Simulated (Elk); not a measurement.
The system is Fe3Ge.

```
Ge Fe
1.0
     0.00000    2.87559    2.87559
     2.87559    0.00000    2.87559
     2.87559    2.87559    0.00000
Ge Fe
1 3
Cartesian
  0.0000 0.0000 0.0000
  4.3134 4.3134 4.3134
  1.4378 1.4378 1.4378
  2.8756 2.8756 2.8756
```

The cell comes from a database or a generator and needn't be the stable form of this composition.

Base run:

```yaml
Program: Elk 11.2.3 (patched build)
Functional: LDA
Potentials_or_basis: APW+lo
rgkmax: 8
k_mesh: 8 × 8 × 8
Occupations: fermi-dirac, width 0.05 eV
Spin: collinear spin, ferromagnetic start
Seed_fields_in_the_spheres: "[0.0, 3.0, 3.0, 3.0] a.u."
```

Its results: net moment 5.16 μB per cell; site moments Ge -0.05; Fe +1.36, +2.56 μB.

Task: The run is repeated on the same cell with these changes: functional from LDA to PBEsol. What comes out?

Result: Net moment 5.61 μB per cell; site moments Ge -0.06; Fe +1.60, +2.57 μB.

Caveats: no other magnetic states were tried; some core charge leaks from the spheres.

Wall times with 4 atoms in the input: PBEsol band structure, 5.3 min; LDA band structure, 5.4 min. They ran on 4 threads of Arm Neoverse V2. Launch command: `OMP_NUM_THREADS=4 elk`. Each time covers all that its run computed. The hosts were shared with other jobs.
